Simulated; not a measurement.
**AgAu: the effect of functional**

AgAu:

```
Au Ag
1.0
     1.47677    0.85261    4.79289
    -1.47677    0.85261    4.79289
     0.00000   -1.70523    4.79289
Au Ag
1 1
Direct
  0.50000 0.50000 0.50000
  0.00000 0.00000 0.00000
```

The cell comes from a database or a generator and needn't be the stable form of this composition.

The cell isn't the ideal one: volume scaled by 1.04.

Alike in all runs:

```yaml
Program: an electronic-structure code
Task: single point
Potentials_or_basis: built-in PAW
k_mesh: 11 × 11 × 11
Occupations: fermi-dirac, width 0.05 eV
Spin: no spin polarisation
```

| functional | cutoff | pressure (GPa) |
| --- | --- | --- |
| LDA | 420 eV (not typed: the program's choice for these potentials) | -13.1 |
| PBEsol | 420 eV (not typed: the program's choice for these potentials) | ? |
| r2SCAN | 500 eV (not typed: the program's choice for these potentials) | -4.7 |

What does the run with functional PBEsol give?

Pressure -8.8 GPa.

Caveats: the PAW data sets come from PBE, with cores solved anew for the run's functional, which leaves a small shift of forces and pressure.

Runs at the PBE level aren't shown here.

Wall time of the runs with 2 atoms in the input: PBEsol single point, 4.5 s; LDA single point, 5.5 s; r2SCAN single point, 10 s. They ran on one thread of Intel Xeon at 2.3 GHz. This isn't a like-for-like benchmark. The hosts were shared, and the program was a development build.
